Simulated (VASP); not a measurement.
# BaZrO3 (Pm-3m) in VASP: a series of runs

One crystal, BaZrO3, is run at these levels: PBE, PBE+D3(BJ); tasks: relaxation of cell and atoms.

Everything below comes from runs of VASP 6.6.1. Logs are shortened: lines on timing, memory, paths and dates and some standing lists are left out, and cuts for length are marked.

## Step 1: The structure

Symmetry: Pm-3m, No. 221, cubic system. The conventional cell has a = 4.235 Å, b = 4.235 Å, c = 4.235 Å, α = 90.00°, β = 90.00°, γ = 90.00°. Around Ba (site symmetry m-3m) lie 12 O at 2.99 Å. Zr (site symmetry m-3m) has 6 O at 2.12 Å as nearest neighbours. Around O (site symmetry 4/mmm) lie 2 Zr at 2.12 Å.

## Step 2: Relaxation of cell and atoms, PBE

INCAR

```
SYSTEM = BaZrO3
PREC     = Accurate       ! precision mode
ENCUT    = 600            ! plane-wave cutoff, eV
EDIFF    = 1E-7           ! SCF threshold, eV
ISMEAR   = 0              ! smearing method
SIGMA    = 0.03           ! smearing width, eV
LREAL    = .FALSE.        ! projectors in reciprocal space
LASPH    = .TRUE.         ! aspherical terms in the spheres
NELM     = 80             ! most SCF steps
ALGO     = Normal         ! electronic algorithm
ISIF     = 3              ! what is computed and relaxed
LWAVE    = .FALSE.        ! write WAVECAR
LCHARG   = .FALSE.        ! write CHGCAR
GGA      = PE             ! functional
IBRION   = 2              ! ionic algorithm
NSW      = 90             ! ionic steps
EDIFFG   = -0.005         ! ionic threshold
```

KPOINTS

```
Automatic mesh
0
G
  6 6 6
  0 0 0
```

POSCAR

```
BaZrO3                                  
1.0
    4.2351002727      0.0000000000      0.0000000000
    0.0000000000      4.2351002727      0.0000000000
    0.0000000000     -0.0000000000      4.2351002727
  Ba              Zr              O             
     1     1     3
Direct
     0.0000000000000000    0.0000000000000000    0.0000000000000000
     0.5000000000000000    0.5000000000000000    0.5000000000000000
     0.0000000000000000    0.5000000000000000    0.5000000000000000
     0.5000000000000000    0.0000000000000000    0.5000000000000000
     0.5000000000000000    0.5000000000000000    0.0000000000000000
```

Potentials or basis: VASP PAW PBE potentials, release 64 (Ba_sv, Zr_sv, O).

Launch:

```console
$ cat potpaw_PBE.64/Ba_sv/POTCAR potpaw_PBE.64/Zr_sv/POTCAR potpaw_PBE.64/O/POTCAR > POTCAR
$ mpirun -np 1 vasp_std > vasp.out
```

OUTCAR:

```text
SYSTEM = BaZrO3
   PREC = Accurate
   ENCUT = 600
   EDIFF = 1E-7
   ISMEAR = 0
   LREAL = .FALSE.
   LASPH = .TRUE.
   NELM = 80
   ISIF = 3
   GGA = PE
   IBRION = 2
   NSW = 90
   EDIFFG = -0.005

 ion  position               nearest neighbor table
   1  0.000  0.000  0.000-   3 2.99   4 2.99   5 2.99   3 2.99   4 2.99   3 2.99   5 2.99   3 2.99
                             4 2.99   5 2.99   4 2.99   5 2.99   2 3.67   2 3.67   2 3.67   2 3.67
   2  0.500  0.500  0.500-   3 2.12   4 2.12   5 2.12   5 2.12   4 2.12   3 2.12   1 3.67   1 3.67
                             1 3.67   1 3.67   1 3.67   1 3.67   1 3.67   1 3.67
   3  0.000  0.500  0.500-   2 2.12   2 2.12   1 2.99   1 2.99   1 2.99   1 2.99
   4  0.500  0.000  0.500-   2 2.12   2 2.12   1 2.99   1 2.99   1 2.99   1 2.99
   5  0.500  0.500  0.000-   2 2.12   2 2.12   1 2.99   1 2.99   1 2.99   1 2.99

  LATTYP: Found a simple cubic cell.
 ALAT       =     4.2351002727

  Lattice vectors:

 A1 = (   4.2351002727,   0.0000000000,   0.0000000000)
 A2 = (   0.0000000000,   4.2351002727,   0.0000000000)
 A3 = (   0.0000000000,   0.0000000000,   4.2351002727)

Analysis of symmetry for initial positions (statically):
=====================================================================
 Subroutine PRICEL returns:
 Original cell was already a primitive cell.

 Routine SETGRP: Setting up the symmetry group for a
 simple cubic supercell.

 Subroutine GETGRP returns: Found 48 space group operations
 (whereof 48 operations were pure point group operations)
 out of a pool of 48 trial point group operations.

The static configuration has the point symmetry O_h .

Analysis of symmetry for dynamics (positions and initial velocities):
=====================================================================
 Subroutine PRICEL returns:
 Original cell was already a primitive cell.

 Routine SETGRP: Setting up the symmetry group for a
 simple cubic supercell.

 Subroutine GETGRP returns: Found 48 space group operations
 (whereof 48 operations were pure point group operations)
 out of a pool of 48 trial point group operations.

The dynamic configuration has the point symmetry O_h .

 Subroutine INISYM returns: Found 48 space group operations
 (whereof 48 operations are pure point group operations),
 and found     1 'primitive' translations

----------------------------------------------------------------------------------------

[... 84 lines left out ...]
   PREC   = accura    normal or accurate (medium, high low for compatibility)
   ISTART =      0    job   : 0-new  1-cont  2-samecut
   ICHARG =      2    charge: 1-file 2-atom 10-const
   ISPIN  =      1    spin polarized calculation?
   LNONCOLLINEAR =      F non collinear calculations
   LSORBIT =      F    spin-orbit coupling
   LASPH  =      T    aspherical Exc in radial PAW
   ENCUT  =  600.0 eV  44.10 Ry    6.64 a.u.   8.46  8.46  8.46*2*pi/ulx,y,z
   NELM   =     80;   NELMIN=  2; NELMDL= -5     # of ELM steps
   EDIFF  = 0.1E-06   stopping-criterion for ELM
   LREAL  =      F    real-space projection
   EDIFFG = -.5E-02   stopping-criterion for IOM
   NSW    =     90    number of steps for IOM
   IBRION =      2    ionic relax: 0-MD 1-quasi-New 2-CG
   NFREE  =      1    steps in history (QN), initial steepest desc. (CG)
   ISIF   =      3    stress and relaxation
   ISYM   =      2    0-nonsym 1-usesym 2-fastsym
   POTIM  = 0.5000    time-step for ionic-motion
   TEBEG  =    0.0;   TEEND  =   0.0 temperature during run
   PSTRESS=    0.0 pullay stress
   NELECT =      40.0000    total number of electrons
   NUPDOWN=      -1.0000    fix difference up-down
   EMIN   =  10.00;   EMAX   =-10.00  energy-range for DOS
   EFERMI =   0.00;   METHOD = LEGACY
   ISMEAR =     0;   SIGMA  =   0.03  broadening in eV -4-tet -1-fermi 0-gaus
   EFERMI_NEDOS =   21; number of points for ismear=-14 and -15
   IALGO  =     38    algorithm
   IMIX   =      4    mixing-type and parameters
     AMIX     =   0.40;   BMIX     =  1.00
     AMIX_MAG =   1.60;   BMIX_MAG =  1.00
  volume/ion in A,a.u.               =      15.19       102.52
  Fermi-wavevector in a.u.,A,eV,Ry     =   1.321999  2.498216 23.778649  1.747681
  Thomas-Fermi vector in A             =   2.451712
   LORBIT       =      0    0 simple, 1 ext, 2 COOP (PROOUT), +10 PAW based schemes
   GGA     = PE    functional components
   LHFCALC =     F    Hartree Fock is set to
   AEXX    =    0.0000 exact exchange contribution
   IVDW    =     0    specifies the selected vdW correction
   LEPSILON=     F    determine dielectric tensor
   LRPA    =     F    only Hartree local field effects (RPA)
 conjugate gradient relaxation of ions
 non-spin polarized calculation
 Gauss-broadening in eV      SIGMA  =   0.03
  energy-cutoff  :      600.00
  volume of cell :       75.96
 maximum number of plane-waves:      2560
 NGX is ok and might be reduce to    36
   NGX = 17   NGY = 17   NGZ = 17

--------------------------------------- Ionic step        1  -------------------------------------------

 number of electron      40.0000023 magnetization

 Free energy of the ion-electron system (eV)
  ---------------------------------------------------
  ext. energy  EPLUGINS =         0.00000000
  ---------------------------------------------------
  free energy    TOTEN  =       -41.73269032 eV

  energy without entropy =      -41.73269032  energy(sigma->0) =      -41.73269032

------------------------ aborting loop because EDIFF is reached ----------------------------------------

  FORCE on cell =-STRESS in cart. coord.  units (eV):
  Direction    XX          YY          ZZ          XY          YZ          ZX
  --------------------------------------------------------------------------------------
  -------------------------------------------------------------------------------------
  Total       -0.0265009     -0.0265009     -0.0265009      0.0000000     -0.0000000      0.0000000
  in kB       -0.5589593     -0.5589593     -0.5589593      0.0000000     -0.0000000      0.0000000
  external PRESSURE =      -0.5589593 kB  Pullay stress =       0.0000000 kB
[... 65 lines left out ...]
--------------------------------------- Ionic step        3  -------------------------------------------

 number of electron      40.0000023 magnetization

 Free energy of the ion-electron system (eV)
  ---------------------------------------------------
  ext. energy  EPLUGINS =         0.00000000
  ---------------------------------------------------
  free energy    TOTEN  =       -41.73269589 eV

  energy without entropy =      -41.73269589  energy(sigma->0) =      -41.73269589

 E-fermi :   3.8295     XC(G=0): -10.6164

 val. band max:        3.5708812234   @ k =   0.5000   0.5000   0.5000
 cond. band min:       6.6927679839   @ k =   0.0000   0.0000   0.0000
 fundamental gap:      3.1218867605
 Fermi energy:         3.8295369907

 k-point     1 :       0.0000    0.0000    0.0000
  band No.  band energies     occupation
      1     -43.6400      2.00000
      2     -21.8391      2.00000
      3     -21.7607      2.00000
      4     -21.7607      2.00000
      5     -21.7607      2.00000
      6     -12.7463      2.00000
[... 561 lines left out ...]
  FREE ENERGIE OF THE ION-ELECTRON SYSTEM (eV)
  ---------------------------------------------------
  free  energy   TOTEN  =       -41.7326958919 eV

  energy  without entropy=      -41.7326958919  energy(sigma->0) =      -41.73269589

 reached required accuracy - stopping structural energy minimisation
```

OSZICAR:

```text
N       E                     dE             d eps       ncg     rms          rms(c)
DAV:   1     0.356285660344E+03    0.35629E+03   -0.23830E+04   960   0.181E+03
DAV:   2    -0.270786004921E+02   -0.38336E+03   -0.37642E+03  1232   0.413E+02
DAV:   3    -0.488476340412E+02   -0.21769E+02   -0.21748E+02  1616   0.988E+01
[... 27 lines left out ...]
DAV:   3    -0.417326975310E+02    0.51832E-05   -0.16752E-05  1384   0.316E-02    0.576E-03
DAV:   4    -0.417326968121E+02    0.71885E-06   -0.55529E-06  1528   0.125E-02    0.445E-03
DAV:   5    -0.417326965348E+02    0.27727E-06   -0.18664E-07   896   0.291E-03    0.239E-03
DAV:   6    -0.417326959525E+02    0.58231E-06   -0.41503E-07  1104   0.340E-03    0.421E-04
DAV:   7    -0.417326958919E+02    0.60627E-07   -0.29866E-08   608   0.124E-03
   3 F= -.41732696E+02 E0= -.41732696E+02  d E =-.557462E-05
```

CONTCAR:

```text
BaZrO3
   1.00000000000000
     4.2345378102056053   -0.0000000000000000    0.0000000000000000
     0.0000000000000000    4.2345378102056053    0.0000000000000000
     0.0000000000000000   -0.0000000000000000    4.2345378102056053
  Ba              Zr              O
     1     1     3
Direct
     0.0000000000000000    0.0000000000000000    0.0000000000000000
     0.5000000000000000    0.5000000000000000    0.5000000000000000
     0.0000000000000000    0.5000000000000000    0.5000000000000000
     0.5000000000000000    0.0000000000000000    0.5000000000000000
     0.5000000000000000    0.5000000000000000    0.0000000000000000

  0.00000000E+00  0.00000000E+00  0.00000000E+00
  0.00000000E+00  0.00000000E+00  0.00000000E+00
  0.00000000E+00  0.00000000E+00  0.00000000E+00
  0.00000000E+00  0.00000000E+00  0.00000000E+00
  0.00000000E+00  0.00000000E+00  0.00000000E+00
```

Wall time 43 s (1 thread of Intel Xeon 6975P-C (Granite Rapids), shared host); peak memory 0.24 GiB.

What came out:

```
Free energy                            : -41.7327 eV
Relaxed volume                         : 15.19 Å³/atom
Relaxed cell                           : a = 4.235 Å, b = 4.235 Å, c = 4.235 Å, α = 90.00°, β = 90.00°, γ = 90.00°
Space group after relaxing (to 0.05 Å) : Pm-3m (No. 221)
Energy gained by relaxing              : 0.0 meV/atom
Ionic steps                            : 3
Pressure after relaxing                : 0.0 GPa
Band gap on the k mesh                 : 3.12 eV, indirect (least direct gap 3.38 eV)
```

Final structure:
```cif
data_structure
_symmetry_space_group_name_H-M 'P 1'
_symmetry_Int_Tables_number 1
_cell_length_a 4.2345
_cell_length_b 4.2345
_cell_length_c 4.2345
_cell_angle_alpha 90.000
_cell_angle_beta 90.000
_cell_angle_gamma 90.000
_cell_volume 75.93
loop_
_atom_site_label
_atom_site_type_symbol
_atom_site_fract_x
_atom_site_fract_y
_atom_site_fract_z
_atom_site_occupancy
Ba1 Ba 0.00000 0.00000 0.00000 1
Zr1 Zr 0.50000 0.50000 0.50000 1
O1 O 0.00000 0.50000 0.50000 1
O2 O 0.50000 0.00000 0.50000 1
O3 O 0.50000 0.50000 0.00000 1
```

Caveat: spin-orbit coupling is left out, which moves the levels of the heavy elements. As with any semilocal functional, this PBE gap is likely too small.

## Step 3: Relaxation of cell and atoms, PBE+D3(BJ)

This run uses another cell than the first one, of 14.73 Å³/atom, 0.969 times its volume.

INCAR

```
SYSTEM = BaZrO3
ALGO = Normal
EDIFF = 1E-6
EDIFFG = -0.01
ENCUT = 600
GGA = PE
IBRION = 2
ISIF = 3
ISMEAR = 0
IVDW = 12
LASPH = .True.
LCHARG = .False.
LREAL = .False.
LWAVE = .False.
NELM = 80
NSW = 90
PREC = Accurate
SIGMA = 0.03
```

KPOINTS

```
k-points
0
Gamma
  6 6 6
  0 0 0
```

POSCAR

```
BaZrO3
1.0
    4.1913400000      0.0000000000      0.0000000000
    0.0000000000      4.1913400000      0.0000000000
    0.0000000000      0.0000000000      4.1913400000
Ba Zr O
1 1 3
Direct
    0.0000000000      0.0000000000      0.0000000000
    0.5000000000      0.5000000000      0.5000000000
    0.0000000000      0.5000000000      0.5000000000
    0.5000000000      0.0000000000      0.5000000000
    0.5000000000      0.5000000000      0.0000000000
```

Potentials or basis: VASP PAW PBE potentials, release 64 (Ba_sv, Zr_sv, O).

Launch:

```console
$ cat potpaw_PBE.64/Ba_sv/POTCAR potpaw_PBE.64/Zr_sv/POTCAR potpaw_PBE.64/O/POTCAR > POTCAR
$ mpirun -np 1 vasp_std > vasp.out
```

Run time: 92 s. Hardware: 1 thread of Intel Xeon Platinum 8375C at 2.90GHz (Ice Lake), shared host; peak memory 0.25 GiB.

The run converged. Its results:

| Item | Value |
| --- | --- |
| Free energy | -42.9298 eV |
| Relaxed volume | 14.93 Å³/atom |
| Relaxed cell | a = 4.211 Å, b = 4.211 Å, c = 4.211 Å, α = 90.00°, β = 90.00°, γ = 90.00° |
| Space group after relaxing (to 0.05 Å) | Pm-3m (No. 221) |
| Energy gained by relaxing | 1.4 meV/atom |
| Ionic steps | 3 |
| Pressure after relaxing | 0.0 GPa |
| Band gap on the k mesh | 3.16 eV, indirect (least direct gap 3.40 eV) |
| Dispersion energy per atom | -0.242 eV |

Step by step:
| step | energy change (eV) | largest force (eV/Å) | pressure (GPa) | volume (Å³) |
| --- | --- | --- | --- | --- |
| 1 | 0.0000 | 0.0000 | 2.20 | 73.63 |
| 2 | 0.0014 | 0.0000 | -2.30 | 75.81 |
| 3 | -0.0070 | 0.0000 | 0.00 | 74.66 |

Final structure:
```
CELL_PARAMETERS angstrom
4.21076 0.00000 0.00000
0.00000 4.21076 0.00000
0.00000 0.00000 4.21076
ATOMIC_POSITIONS crystal
Ba 0.00000 0.00000 0.00000
Zr 0.50000 0.50000 0.50000
O 0.00000 0.50000 0.50000
O 0.50000 0.00000 0.50000
O 0.50000 0.50000 0.00000
```

Levels at points of the mesh, in eV from the valence-band top:
| k point | band 18 | band 19 | band 20 | band 21 | band 22 | band 23 |
| --- | --- | --- | --- | --- | --- | --- |
| (0.00, 0.00, 0.00) | -0.24 | -0.24 | -0.24 | 3.16 | 3.16 | 3.16 |
| (0.50, 0.00, 0.00) | -1.64 | -0.47 | -0.47 | 3.59 | 5.62 | 5.62 |
| (0.50, 0.50, 0.00) | -0.93 | -0.82 | -0.08 | 5.59 | 5.59 | 6.38 |
| (0.50, 0.50, 0.50) | 0.00 | 0.00 | 0.00 | 5.93 | 5.93 | 5.93 |

Caveat: spin-orbit coupling is left out, which moves the levels of the heavy elements. A k mesh can miss the band edges.

## Step 4: Relaxation of cell and atoms, PBE+D3(BJ)

This run uses another cell than the first one, of 14.93 Å³/atom, 0.983 times its volume.

Changes to INCAR since step 3:

```diff
@@ -2,4 +2,4 @@
 ALGO = Normal
-EDIFF = 1E-6
-EDIFFG = -0.01
+EDIFF = 1E-7
+EDIFFG = -0.005
 ENCUT = 600
```

KPOINTS is that of step 3.

POSCAR

```
BaZrO3                                  
1.0
    4.2107568758      0.0000000000      0.0000000000
    0.0000000000      4.2107568758      0.0000000000
    0.0000000000     -0.0000000000      4.2107568758
  Ba              Zr              O             
     1     1     3
Direct
     0.0000000000000000    0.0000000000000000    0.0000000000000000
     0.5000000000000000    0.5000000000000000    0.5000000000000000
     0.0000000000000000    0.5000000000000000    0.5000000000000000
     0.5000000000000000    0.0000000000000000    0.5000000000000000
     0.5000000000000000    0.5000000000000000    0.0000000000000000
```

Potentials or basis: VASP PAW PBE potentials, release 64 (Ba_sv, Zr_sv, O).

Launch:

```console
$ cat potpaw_PBE.64/Ba_sv/POTCAR potpaw_PBE.64/Zr_sv/POTCAR potpaw_PBE.64/O/POTCAR > POTCAR
$ mpirun -np 1 vasp_std > vasp.out
```

OUTCAR:

```text
SYSTEM = BaZrO3
   EDIFF = 1E-7
   EDIFFG = -0.005
   ENCUT = 600
   GGA = PE
   IBRION = 2
   ISIF = 3
   ISMEAR = 0
   IVDW = 12
   LASPH = .True.
   LREAL = .False.
   NELM = 80
   NSW = 90
   PREC = Accurate
 IVDW          = 12

 ion  position               nearest neighbor table
   1  0.000  0.000  0.000-   3 2.98   4 2.98   5 2.98   3 2.98   4 2.98   3 2.98   5 2.98   3 2.98
                             4 2.98   5 2.98   4 2.98   5 2.98   2 3.65   2 3.65   2 3.65   2 3.65
   2  0.500  0.500  0.500-   3 2.11   4 2.11   5 2.11   5 2.11   4 2.11   3 2.11   1 3.65   1 3.65
                             1 3.65   1 3.65   1 3.65   1 3.65   1 3.65   1 3.65
[... 748 lines left out ...]
  Total      -0.00847    -0.00847    -0.00847     0.00000     0.00000    -0.00000
  in kB      -0.18166    -0.18166    -0.18166     0.00000     0.00000    -0.00000
  external pressure =       -0.18 kB  Pullay stress =        0.00 kB

 VOLUME and BASIS-vectors are now :
 -----------------------------------------------------------------------------
  energy-cutoff  :      600.00
  volume of cell :       74.66
      direct lattice vectors                 reciprocal lattice vectors
     4.210756876  0.000000000  0.000000000     0.237486996  0.000000000  0.000000000
     0.000000000  4.210756876  0.000000000     0.000000000  0.237486996  0.000000000
     0.000000000  0.000000000  4.210756876     0.000000000  0.000000000  0.237486996

 POSITION                                       TOTAL-FORCE (eV/Angst)
 -----------------------------------------------------------------------------------
      0.00000      0.00000      0.00000         0.000000      0.000000      0.000000
      2.10538      2.10538      2.10538         0.000000      0.000000      0.000000
      0.00000      2.10538      2.10538         0.000000      0.000000      0.000000
      2.10538      0.00000      2.10538         0.000000      0.000000      0.000000
      2.10538      2.10538      0.00000         0.000000      0.000000      0.000000
 -----------------------------------------------------------------------------------
    total drift:                                0.000000      0.000000      0.000000

  FREE ENERGIE OF THE ION-ELECTRON SYSTEM (eV)
  ---------------------------------------------------
  free  energy   TOTEN  =       -42.9318701518 eV

  energy  without entropy=      -42.9318701518  energy(sigma->0) =      -42.93187015

 reached required accuracy - stopping structural energy minimisation
```

Run time: 41 s. Hardware: 1 thread of Intel Xeon Platinum 8375C at 2.90GHz (Ice Lake), shared host; peak memory 0.24 GiB.

Results:

| Quantity | Value |
| --- | --- |
| Free energy | -42.9319 eV |
| Pressure after relaxing | 0.0 GPa |
| Band gap on the k mesh | 3.16 eV, indirect (least direct gap 3.40 eV) |
| Dispersion energy per atom | -0.242 eV |

Final structure:
```xyz
5
Lattice="4.2108 0.0000 0.0000 0.0000 4.2108 0.0000 0.0000 0.0000 4.2108" Properties=species:S:1:pos:R:3 pbc="T T T"
Ba    0.0000    0.0000    0.0000
Zr    2.1054    2.1054    2.1054
O     0.0000    2.1054    2.1054
O     2.1054    0.0000    2.1054
O     2.1054    2.1054    0.0000
```

Levels at points of the mesh, in eV from the valence-band top:
```csv
k point,band 17,band 18,band 19,band 20,band 21,band 22,band 23,band 24
"(0.00, 0.00, 0.00)",-0.96,-0.24,-0.24,-0.24,3.16,3.16,3.16,4.64
"(0.50, 0.00, 0.00)",-1.71,-1.64,-0.47,-0.47,3.59,5.62,5.62,6.38
"(0.50, 0.50, 0.00)",-0.93,-0.93,-0.82,-0.08,5.59,5.59,6.38,6.41
"(0.50, 0.50, 0.50)",-2.53,0.00,0.00,0.00,5.93,5.93,5.93,6.88
```

Caveat: the relaxation stopped at its first step, so nothing moved; spin-orbit coupling is left out, which moves the levels of the heavy elements.
